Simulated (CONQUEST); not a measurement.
TaS2 under changes of volume

One of the cells (20.191 Å³/atom); the others are scaled copies at fixed shape and fractional positions:

```
CELL_PARAMETERS angstrom
3.33852 0.00000 0.00000
0.00000 5.78249 0.00000
0.00000 0.00000 12.55107
ATOMIC_POSITIONS crystal
Ta 0.00000 0.00000 0.25000
Ta 0.50000 0.50000 0.25000
Ta 0.00000 0.00000 0.75000
Ta 0.50000 0.50000 0.75000
S 0.00000 0.66667 0.62653
S 0.50000 0.16667 0.62653
S 0.00000 0.33333 0.12653
S 0.50000 0.83333 0.12653
S 0.00000 0.33333 0.37347
S 0.50000 0.83333 0.37347
S 0.00000 0.66667 0.87347
S 0.50000 0.16667 0.87347
```

The cell is a database's computed one.

| Quantity | Value |
| --- | --- |
| Program | CONQUEST 1.3 |
| Functional | PBEsol |
| Potentials or basis | PseudoDojo NC PBEsol, DZP, grid of 32 × 60 × 120 points |
| k mesh | 8 × 5 × 3 |
| Occupations | fermi-dirac, width 0.05 eV |
| Spin | no spin polarisation |

```csv
volume (Å³/atom),energy over the lowest point (meV/atom),pressure (GPa),largest force (eV/Å)
18.980,19.43,7.2,1.264
19.384,5.75,3.9,0.885
19.788,0.00,0.8,0.523
20.191,?,?,?
20.595,8.69,-4.1,0.106
20.999,21.98,-6.3,0.378
21.403,40.36,-8.3,0.637
```

Q: What does the run at 20.191 Å³/atom give?

A: Energy over the lowest point 1.24 meV/atom; pressure -1.7 GPa; largest force 0.204 eV/Å.

Worked out: A Birch-Murnaghan fit of order 3 (a polynomial in V^(-2/3)) to the other rows has its minimum at 19.92 Å³/atom with B0 = V·E''(V) = 133 GPa and B' = 4.2 at fixed shape and positions, which overstates the stiffness. It gives 1.17 meV/atom at 20.191 Å³/atom, against the run's 1.24, and -dE/dV = -1.8 GPa, against -1.7.

Energies are extrapolated to zero smearing.

Caveats: this functional lacks dispersion, which binds the layers, so the pressure and a relaxed spacing across them are unreliable; the basis of atomic orbitals isn't converged, which shifts pressures, moduli and gaps; forces of over 1 eV/Å show positions far from the minimum, so gaps and moduli don't describe the material at rest (some runs).

Run times: 7 timed runs behind this (PBEsol equation of state) needed 2.3 to 2.5 min of wall time each (median 2.4 min), on one thread of Intel Xeon 6975P-C (Granite Rapids). Launch command: `Conquest`. The hosts were shared with other jobs, which can slow a run.
